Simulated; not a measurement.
# NiO2: a line through a two-coordinate scan

Aim: follow the energy of NiO2 (R-3m, No. 166; 12 atoms in the cell) along one coordinate, slide along a2, with the other held at slide along a1 = 0.000.

Computed with an electronic-structure code (DFT PBE+D3(BJ), scalar-relativistic, plane waves, PAW, unless a step's input says otherwise).

6 further runs of the same task are left out: 6 set aside as unsound or not needed.

## Step 1: The structure to begin with

Symmetry: R-3m, No. 166, trigonal system. Conventional cell: a = 2.810 Å, b = 2.810 Å, c = 14.437 Å, α = 90.00°, β = 90.00°, γ = 120.00°. Around Ni (site symmetry -3m) lie 6 O at 1.88 Å. Around O (site symmetry 3m) lie 3 Ni at 1.88 Å.

Structure file:

```
Ni O
1.0
     1.40518    0.81128    4.81238
    -1.40518    0.81128    4.81238
     0.00000   -1.62257    4.81238
Ni O
1 2
Direct
  0.00000 0.00000 0.00000
  0.60126 0.60126 0.60126
  0.39874 0.39874 0.39874
```

It goes back to an entry of the Materials Project, which need not be the stable form.

This cell was relaxed beforehand with the same method: volume 10.97 Å³/atom, gap on the mesh 1.00 eV.

## Step 2: The scan

Gamma surface: rigid slide across a plane, one fault a cell; the plane is (1 0 1) of the conventional cell, and the faces at the cut hold O and Ni.

First coordinate, slide along a1: 8 values from 0.000 to 0.875, periodic. Second coordinate, slide along a2: 8 values from 0.000 to 0.875, periodic.

Nothing else is relaxed (rigid halves, spacing across the cut fixed). Energies count from the perfect crystal. Points are written as (first, second).

The two vectors of the plane (Å): (1.405, -2.434, 0.000); (1.405, -0.811, -4.812).

## Step 3: The run at (0/8, 1/8) of the map's two axes

input.yaml

```yaml
crystal:
  lattice:
    - [1.4051844765, -2.4338509074, 0.0]
    - [1.4051844765, -0.8112836358, -4.8123793364]
    - [8.6067549188, 4.7662913602, -0.6015474171]
  atoms:
    - { symbol: Ni, position: [0.0, -0.09998125, 0.79985] }
    - { symbol: Ni, position: [0.5, -0.00623125, 0.04985] }
    - { symbol: Ni, position: [0.0, -0.03748125, 0.29985] }
    - { symbol: Ni, position: [0.5, -0.06873125, 0.54985] }
    - { symbol: O, position: [0.9018938581, 0.0774415783, 0.950165643] }
    - { symbol: O, position: [0.4018938582, 0.1711915783, 0.200165643] }
    - { symbol: O, position: [0.9018938581, 0.1399415783, 0.450165643] }
    - { symbol: O, position: [0.4018938581, 0.1086915783, 0.700165643] }
    - { symbol: O, position: [0.5981061418, 0.6913459217, 0.899534357] }
    - { symbol: O, position: [0.0981061418, 0.7850959217, 0.149534357] }
    - { symbol: O, position: [0.5981061418, 0.7538459217, 0.399534357] }
    - { symbol: O, position: [0.0981061418, 0.7225959217, 0.649534357] }
basis:
  ecutwfc: 520.0
kpoints:
  mp_grid: { grid: [10, 6, 3] }
hamiltonian:
  xc: pbe
  dispersion: d3bj
scf:
  occupations: { method: fermi_dirac, width: 0.05 }
output:
  forces: true
  stress: true
  eigenvalues: true
```

On the command line:

```sh
$ dft run input.yaml --threads 2 --pin off --max-ram 4096MiB --backend cpu --events-out ev --progress --plain --runs-dir out
```

Log (excerpt; [...] marks lines left out):

```text
Warning: RAYON_NUM_THREADS=2 ignored (pool sized by the plan → 2); use --threads N
[...]
Pseudopotentials: kind: paw
Pseudopotential: Ni, paw, valence charge 18, recommended cutoff 420 eV (normal), Ni.paw
Pseudopotential: O, paw, valence charge 6, recommended cutoff 420 eV (normal), O.paw
Functional definition: PBE
[...]
Crystal: 12 atoms, lattice volume = 131.667 Å³
Basis set: ecut = 520 eV, 3553 PW (Γ), exchange–correlation on 48×80×150 points (8 copies of the dense FFT grid, shifted against one another)
Bands: 72, of which v1, the nominal top of the filled ones, is band 60 counted from 1 (59 counted from 0)
Symmetry: 1 space group operations
Space group: P1 (ITA 1), of the structure as read, at distance tolerance 5.1e-5 Å
k-points: 92 of 180 (time reversal used)
[...]
SCF iter   1: F=—  HF=-27886.714121 eV  |F-HF|=—  |Δ(HF+E_count)|=         —  Δρ=1.99e-2  dr2=7.31e-1  ethr=1.77e-3  ⟨swp⟩=6.6  Hψ=25670  notcnv=0  defer=8
[...]
SCF iter  14: F=-27886.639167 eV  HF=-27886.639167 eV  |F-HF|=2.35e-8  |Δ(HF+E_count)|=   5.50e-8  Δρ=6.77e-6  dr2=3.25e-8  ethr=8.33e-11  ⟨swp⟩=11.2  Hψ=27824  notcnv=0
[...]
SCF converged after 14 iterations
Free energy (F): -27886.639167 eV
[...]
E sigma→0 (E₀):  -27886.629729 eV
Entropy (-TS):   -0.018875 eV (-1.573 meV/atom)
Fermi energy:    7.145259 eV
[...]
--- Forces (eV/Å), atoms counted from 1 ---
  atom   1  Ni     0.45548351     0.21081713     0.54562595
  atom   2  Ni     0.46878816     6.28140078     5.54518693
  atom   3  Ni     0.33058075     0.18449931     0.03082465
  atom   4  Ni     0.00467430     0.02878039     0.11369433
  atom   5  O     -2.13852140    -7.34238110    -4.56373602
  atom   6  O     -0.04274891    -0.02111241    -0.38647008
  atom   7  O      0.00522248    -0.00468851    -0.09159678
  atom   8  O     -0.03780547    -0.00002054    -0.06635922
[...]
--- Stress (GPa, compression-positive) ---
        2.370336       1.954419       2.274958
        1.954418      14.417750       3.916631
        2.274959       3.916625       0.555675
  P = ⅓ Tr σ = 5.7813 GPa (57.813 kbar)
--- Band table (eV; the first three rows and the last of 92) ---
[...]
```

Wall time 52 s (2 threads of Intel Xeon 6975P-C (Granite Rapids), shared host); peak memory 1.1 GiB.

Energy on the map's scale: 156 meV/Å².

## Step 4: Grid point (0/8, 2/8) of the map's two axes

input.yaml

```yaml
crystal:
  lattice:
    - [1.4051844765, -2.4338509074, 0.0]
    - [1.4051844765, -0.8112836358, -4.8123793364]
    - [8.7824029784, 4.6648809057, -1.2030948341]
  atoms:
    - { symbol: Ni, position: [0.0, -0.1999625, 0.79985] }
    - { symbol: Ni, position: [0.5, -0.0124625, 0.04985] }
    - { symbol: Ni, position: [0.0, -0.0749625, 0.29985] }
    - { symbol: Ni, position: [0.5, -0.1374625, 0.54985] }
    - { symbol: O, position: [0.9018938581, -0.0413291271, 0.950165643] }
    - { symbol: O, position: [0.4018938582, 0.146170873, 0.200165643] }
    - { symbol: O, position: [0.9018938581, 0.0836708729, 0.450165643] }
    - { symbol: O, position: [0.4018938581, 0.0211708729, 0.700165643] }
    - { symbol: O, position: [0.5981061418, 0.5789041271, 0.899534357] }
    - { symbol: O, position: [0.0981061418, 0.7664041271, 0.149534357] }
    - { symbol: O, position: [0.5981061418, 0.7039041271, 0.399534357] }
    - { symbol: O, position: [0.0981061418, 0.6414041271, 0.649534357] }
basis:
  ecutwfc: 520.0
kpoints:
  mp_grid: { grid: [10, 6, 3] }
hamiltonian:
  xc: pbe
  dispersion: d3bj
scf:
  occupations: { method: fermi_dirac, width: 0.05 }
output:
  forces: true
  stress: true
  eigenvalues: true
```

On the command line:

```sh
$ dft run input.yaml --threads 2 --pin off --max-ram 4096MiB --backend cpu --events-out ev --progress --plain --runs-dir out
```

Log (excerpt; [...] marks lines left out):

```text
Warning: RAYON_NUM_THREADS=2 ignored (pool sized by the plan → 2); use --threads N
[...]
[... 4 set-up lines as earlier in the session ...]
[...]
Crystal: 12 atoms, lattice volume = 131.667 Å³
Basis set: ecut = 520 eV, 3551 PW (Γ), exchange–correlation on 48×80×150 points (8 copies of the dense FFT grid, shifted against one another)
Bands: 72, of which v1, the nominal top of the filled ones, is band 60 counted from 1 (59 counted from 0)
[... 2 set-up lines as earlier in the session ...]
k-points: 92 of 180 (time reversal used)
[...]
SCF converged after 13 iterations
Free energy (F): -27884.680669 eV
[...]
E sigma→0 (E₀):  -27884.663165 eV
Entropy (-TS):   -0.035007 eV (-2.917 meV/atom)
Fermi energy:    7.080214 eV
[...]
--- Forces (eV/Å), atoms counted from 1 ---
  atom   1  Ni     0.54374842     0.32880184     0.95421743
  atom   2  Ni     2.34266239     9.12205300     0.32061835
  atom   3  Ni     0.21817994     0.34462192     0.09694431
  atom   4  Ni     0.07624920     0.06786935     0.03855173
  atom   5  O     -4.45704314   -10.74685023    -0.47525861
  atom   6  O     -0.10692453     0.58756828    -0.55680938
  atom   7  O      0.07555396     0.02115410    -0.05103922
  atom   8  O     -0.10583330    -0.03777052    -0.22275885
[...]
--- Stress (GPa, compression-positive) ---
        6.581843       7.668768      -0.765997
        7.668772      19.404393      -4.045935
       -0.765991      -4.045935       0.246228
  P = ⅓ Tr σ = 8.7442 GPa (87.442 kbar)
--- Band table (eV; the first three rows and the last of 92) ---
[...]
```

It took 41 s on 2 threads of Intel Xeon 6975P-C (Granite Rapids), shared host; peak memory 1.1 GiB.

On the map this point reads 298 meV/Å².

## Step 5: Grid point (0/8, 3/8) of the map's two axes

input.yaml

```yaml
crystal:
  lattice:
    - [1.4051844765, -2.4338509074, 0.0]
    - [1.4051844765, -0.8112836358, -4.8123793364]
    - [8.9580510379, 4.5634704512, -1.8046422512]
  atoms:
    - { symbol: Ni, position: [0.0, -0.29994375, 0.79985] }
    - { symbol: Ni, position: [0.5, -0.01869375, 0.04985] }
    - { symbol: Ni, position: [0.0, -0.11244375, 0.29985] }
    - { symbol: Ni, position: [0.5, -0.20619375, 0.54985] }
    - { symbol: O, position: [0.9018938582, -0.1600998324, 0.950165643] }
    - { symbol: O, position: [0.4018938582, 0.1211501676, 0.200165643] }
    - { symbol: O, position: [0.9018938582, 0.0274001676, 0.450165643] }
    - { symbol: O, position: [0.4018938582, -0.0663498324, 0.700165643] }
    - { symbol: O, position: [0.5981061418, 0.4664623324, 0.899534357] }
    - { symbol: O, position: [0.0981061418, 0.7477123324, 0.149534357] }
    - { symbol: O, position: [0.5981061418, 0.6539623324, 0.399534357] }
    - { symbol: O, position: [0.0981061419, 0.5602123324, 0.649534357] }
basis:
  ecutwfc: 520.0
kpoints:
  mp_grid: { grid: [10, 6, 3] }
hamiltonian:
  xc: pbe
  dispersion: d3bj
scf:
  occupations: { method: fermi_dirac, width: 0.05 }
output:
  forces: true
  stress: true
  eigenvalues: true
```

On the command line:

```sh
$ dft run input.yaml --threads 2 --pin off --max-ram 4096MiB --backend cpu --events-out ev --progress --plain --runs-dir out
```

Log (excerpt; [...] marks lines left out):

```text
[...]
SCF converged after 13 iterations
Free energy (F): -27885.554518 eV
[...]
E sigma→0 (E₀):  -27885.520988 eV
Entropy (-TS):   -0.067061 eV (-5.588 meV/atom)
Fermi energy:    6.969592 eV
[...]
--- Forces (eV/Å), atoms counted from 1 ---
  atom   1  Ni     0.68722165     0.71493513     0.39630403
  atom   2  Ni     1.05480590     0.98560847    -0.12648044
  atom   3  Ni     0.18643880     0.16218326     0.13727622
  atom   4  Ni     0.06299545     0.03108527     0.01496345
  atom   5  O     -2.89275068    -2.45300360     0.65237575
  atom   6  O     -0.44908703     0.32555834    -0.32273979
  atom   7  O      0.15466391     0.08856346    -0.12591575
  atom   8  O     -0.01973053    -0.02810832    -0.13685923
[...]
--- Stress (GPa, compression-positive) ---
        4.852569       3.164526      -2.358043
        3.164529       2.766316      -3.712662
       -2.358038      -3.712657      -1.679127
  P = ⅓ Tr σ = 1.9799 GPa (19.799 kbar)
--- Band table (eV; the first three rows and the last of 92) ---
[...]
```

Wall time 40 s (2 threads of Intel Xeon 6975P-C (Granite Rapids), shared host); peak memory 1.1 GiB.

That is 235 meV/Å² from the zero.

## Step 6: Point (0/8, 5/8) of the map's two axes

input.yaml

```yaml
crystal:
  lattice:
    - [1.4051844765, -2.4338509074, 0.0]
    - [1.4051844765, -0.8112836358, -4.8123793364]
    - [9.3093471571, 4.3606495423, -3.0077370853]
  atoms:
    - { symbol: Ni, position: [0.0, -0.49990625, 0.79985] }
    - { symbol: Ni, position: [0.5, -0.03115625, 0.04985] }
    - { symbol: Ni, position: [0.0, -0.18740625, 0.29985] }
    - { symbol: Ni, position: [0.5, -0.34365625, 0.54985] }
    - { symbol: O, position: [0.9018938582, -0.3976412432, 0.950165643] }
    - { symbol: O, position: [0.4018938582, 0.0711087568, 0.200165643] }
    - { symbol: O, position: [0.9018938582, -0.0851412432, 0.450165643] }
    - { symbol: O, position: [0.4018938582, -0.2413912432, 0.700165643] }
    - { symbol: O, position: [0.5981061418, 0.2415787432, 0.899534357] }
    - { symbol: O, position: [0.0981061419, 0.7103287432, 0.149534357] }
    - { symbol: O, position: [0.5981061419, 0.5540787432, 0.399534357] }
    - { symbol: O, position: [0.0981061419, 0.3978287432, 0.649534357] }
basis:
  ecutwfc: 520.0
kpoints:
  mp_grid: { grid: [10, 6, 3] }
hamiltonian:
  xc: pbe
  dispersion: d3bj
scf:
  occupations: { method: fermi_dirac, width: 0.05 }
output:
  forces: true
  stress: true
  eigenvalues: true
```

On the command line:

```sh
$ dft run input.yaml --threads 2 --pin off --max-ram 4096MiB --backend cpu --events-out ev --progress --plain --runs-dir out
```

Log (excerpt; [...] marks lines left out):

```text
Warning: RAYON_NUM_THREADS=2 ignored (pool sized by the plan → 2); use --threads N
[...]
[... 4 set-up lines as earlier in the session ...]
[...]
Crystal: 12 atoms, lattice volume = 131.667 Å³
Basis set: ecut = 520 eV, 3547 PW (Γ), exchange–correlation on 48×80×160 points (8 copies of the dense FFT grid, shifted against one another)
Bands: 72, of which v1, the nominal top of the filled ones, is band 60 counted from 1 (59 counted from 0)
[... 2 set-up lines as earlier in the session ...]
k-points: 92 of 180 (time reversal used)
[...]
SCF converged after 13 iterations
Free energy (F): -27885.505357 eV
[...]
E sigma→0 (E₀):  -27885.480306 eV
Entropy (-TS):   -0.050100 eV (-4.175 meV/atom)
Fermi energy:    7.049536 eV
[...]
--- Forces (eV/Å), atoms counted from 1 ---
  atom   1  Ni     1.67820994     1.10483977    -1.60243986
  atom   2  Ni     1.72463397     2.36752628     2.19884475
  atom   3  Ni     0.19436619     0.18528917    -0.00949082
  atom   4  Ni     0.20276871     0.13506250    -0.04346854
  atom   5  O     -0.76592393    -0.18488606     0.06680567
  atom   6  O     -0.32344308    -0.03353096     0.04538442
  atom   7  O     -0.06788919    -0.04955803    -0.03894247
  atom   8  O     -0.20589261    -0.11074106     0.09110459
[...]
--- Stress (GPa, compression-positive) ---
        1.091965       0.414697       3.508544
        0.414691       2.078938       2.483276
        3.508544       2.483273       0.189969
  P = ⅓ Tr σ = 1.1203 GPa (11.203 kbar)
--- Band table (eV; the first three rows and the last of 92) ---
[...]
```

Wall time 36 s (2 threads of Intel Xeon 6975P-C (Granite Rapids), shared host); peak memory 1.1 GiB.

Energy on the map's scale: 238 meV/Å².

## Step 7: Grid point (0/8, 6/8) of the map's two axes

input.yaml

```yaml
crystal:
  lattice:
    - [1.4051844765, -2.4338509074, 0.0]
    - [1.4051844765, -0.8112836358, -4.8123793364]
    - [9.4849952166, 4.2592390878, -3.6092845023]
  atoms:
    - { symbol: Ni, position: [0.0, -0.5998875, 0.79985] }
    - { symbol: Ni, position: [0.5, -0.0373875, 0.04985] }
    - { symbol: Ni, position: [0.0, -0.2248875, 0.29985] }
    - { symbol: Ni, position: [0.5, -0.4123875, 0.54985] }
    - { symbol: O, position: [0.9018938582, -0.5164119486, 0.950165643] }
    - { symbol: O, position: [0.4018938582, 0.0460880514, 0.200165643] }
    - { symbol: O, position: [0.9018938582, -0.1414119486, 0.450165643] }
    - { symbol: O, position: [0.4018938582, -0.3289119486, 0.700165643] }
    - { symbol: O, position: [0.5981061418, 0.1291369485, 0.899534357] }
    - { symbol: O, position: [0.0981061418, 0.6916369486, 0.149534357] }
    - { symbol: O, position: [0.5981061418, 0.5041369486, 0.399534357] }
    - { symbol: O, position: [0.0981061419, 0.3166369486, 0.649534357] }
basis:
  ecutwfc: 520.0
kpoints:
  mp_grid: { grid: [10, 6, 3] }
hamiltonian:
  xc: pbe
  dispersion: d3bj
scf:
  occupations: { method: fermi_dirac, width: 0.05 }
output:
  forces: true
  stress: true
  eigenvalues: true
```

On the command line:

```sh
$ dft run input.yaml --threads 2 --pin off --max-ram 4096MiB --backend cpu --events-out ev --progress --plain --runs-dir out
```

Log (excerpt; [...] marks lines left out):

```text
Warning: RAYON_NUM_THREADS=2 ignored (pool sized by the plan → 2); use --threads N
[...]
[... 4 set-up lines as earlier in the session ...]
[...]
Crystal: 12 atoms, lattice volume = 131.667 Å³
Basis set: ecut = 520 eV, 3539 PW (Γ), exchange–correlation on 48×80×180 points (8 copies of the dense FFT grid, shifted against one another)
Bands: 72, of which v1, the nominal top of the filled ones, is band 60 counted from 1 (59 counted from 0)
[... 2 set-up lines as earlier in the session ...]
k-points: 92 of 180 (time reversal used)
[...]
SCF converged after 15 iterations
Free energy (F): -27884.389274 eV
[...]
E sigma→0 (E₀):  -27884.360459 eV
Entropy (-TS):   -0.057630 eV (-4.803 meV/atom)
Fermi energy:    7.161586 eV
[...]
--- Forces (eV/Å), atoms counted from 1 ---
  atom   1  Ni     0.63860207     0.05410039    -1.08534724
  atom   2  Ni     7.27840659     8.21484067     1.46283319
  atom   3  Ni     0.08711830     0.28522810    -0.18281463
  atom   4  Ni     0.10241733     0.10875674    -0.05629487
  atom   5  O     -0.54347501    -0.70381861     1.04039707
  atom   6  O      0.26876142     0.29267834     0.06374822
  atom   7  O     -0.03603438    -0.08647783     0.00904432
  atom   8  O     -0.11931259    -0.02507808    -0.10935202
[...]
--- Stress (GPa, compression-positive) ---
       10.386845       9.175411       3.100241
        9.175411      13.822463       3.631278
        3.100243       3.631279      -1.385166
  P = ⅓ Tr σ = 7.6080 GPa (76.080 kbar)
--- Band table (eV; the first three rows and the last of 92) ---
[...]
```

Run time: 45 s. Hardware: 2 threads of Intel Xeon 6975P-C (Granite Rapids), shared host; peak memory 1.1 GiB.

On the map this point reads 320 meV/Å².

## Step 8: Grid point (0/8, 7/8) of the map's two axes

input.yaml

```yaml
crystal:
  lattice:
    - [1.4051844765, -2.4338509074, 0.0]
    - [1.4051844765, -0.8112836358, -4.8123793364]
    - [9.6606432762, 4.1578286333, -4.2108319194]
  atoms:
    - { symbol: Ni, position: [0.0, -0.69986875, 0.79985] }
    - { symbol: Ni, position: [0.5, -0.04361875, 0.04985] }
    - { symbol: Ni, position: [0.0, -0.26236875, 0.29985] }
    - { symbol: Ni, position: [0.5, -0.48111875, 0.54985] }
    - { symbol: O, position: [0.9018938582, -0.6351826539, 0.950165643] }
    - { symbol: O, position: [0.4018938582, 0.0210673461, 0.200165643] }
    - { symbol: O, position: [0.9018938582, -0.1976826539, 0.450165643] }
    - { symbol: O, position: [0.4018938582, -0.4164326539, 0.700165643] }
    - { symbol: O, position: [0.5981061418, 0.0166951539, 0.899534357] }
    - { symbol: O, position: [0.0981061419, 0.6729451539, 0.149534357] }
    - { symbol: O, position: [0.5981061419, 0.4541951539, 0.399534357] }
    - { symbol: O, position: [0.0981061419, 0.2354451539, 0.649534357] }
basis:
  ecutwfc: 520.0
kpoints:
  mp_grid: { grid: [10, 6, 3] }
hamiltonian:
  xc: pbe
  dispersion: d3bj
scf:
  occupations: { method: fermi_dirac, width: 0.05 }
output:
  forces: true
  stress: true
  eigenvalues: true
```

On the command line:

```sh
$ dft run input.yaml --threads 2 --pin off --max-ram 4096MiB --backend cpu --events-out ev --progress --plain --runs-dir out
```

Log (excerpt; [...] marks lines left out):

```text
[...]
SCF converged after 14 iterations
Free energy (F): -27886.549832 eV
[...]
E sigma→0 (E₀):  -27886.546626 eV
Entropy (-TS):   -0.006412 eV (-0.534 meV/atom)
Fermi energy:    6.980559 eV
[...]
--- Forces (eV/Å), atoms counted from 1 ---
  atom   1  Ni     0.18311224     0.13915864    -0.61568953
  atom   2  Ni     6.32347951     3.46792597    -6.06592065
  atom   3  Ni     0.01549456     0.17400131    -0.16417111
  atom   4  Ni     0.10607498     0.03589720    -0.11553531
  atom   5  O      0.37425378     0.30450439     2.50179118
  atom   6  O      0.36279331     0.33993240     0.50971407
  atom   7  O     -0.06560938    -0.04745697     0.06772613
  atom   8  O     -0.14163066    -0.04536148     0.00634395
[...]
--- Stress (GPa, compression-positive) ---
       10.845834       5.912852      -4.160705
        5.912844       4.960569      -2.939818
       -4.160715      -2.939830      -3.300489
  P = ⅓ Tr σ = 4.1686 GPa (41.686 kbar)
--- Band table (eV; the first three rows and the last of 92) ---
[...]
```

Run time: 41 s. Hardware: 2 threads of Intel Xeon 6975P-C (Granite Rapids), shared host; peak memory 1.1 GiB.

Energy on the map's scale: 162 meV/Å².

## Step 9: What came out

```
slide along a2  step  energy (meV/Å²)  slope (meV/Å² per unit fraction)  pressure (GPa)  band gap on the k-mesh (eV)  largest force on an atom (eV/Å)
         0.000     –                0                                 0             0.0                         1.00                              0.0
         0.125     3              156                              1959             5.8                         0.07                              8.9
         0.250     4              298                                72             8.7                         0.12                             11.6
         0.375     5              235                              −603             2.0                         0.00                              3.8
         0.500     –              202                                17            −2.6                         0.00                              1.8
         0.625     6              238                               606             1.1                         0.00                              3.7
         0.750     7              320                               197             7.6                         0.00                             11.1
         0.875     8              162                             −2245             4.2                         0.34                              9.4
```

Energies count from the perfect crystal. Rows without a step come from runs not printed here or follow by symmetry. Slopes come from the forces (and the stress, where the cell changes), not from differences of energies.

In words: Along the line the energy is lowest at 0.000, 0 meV/Å² from the zero. The line crosses 2 dips; the next, at 0.500, lies 202 meV/Å² higher. The highest point computed, at 0.750, lies 320 meV/Å² above the lowest. The gap on the mesh reads zero on part of the line; semilocal functionals close small gaps early. This is one cut through a surface in two coordinates; it holds the lowest point sampled, which need not be a minimum. A rigid map gives upper bounds: relaxing the other coordinates can only lower a point. The gap on the mesh closes on part of the grid. Spin polarisation is off in the runs that give these values; a magnetic solution could lie lower.
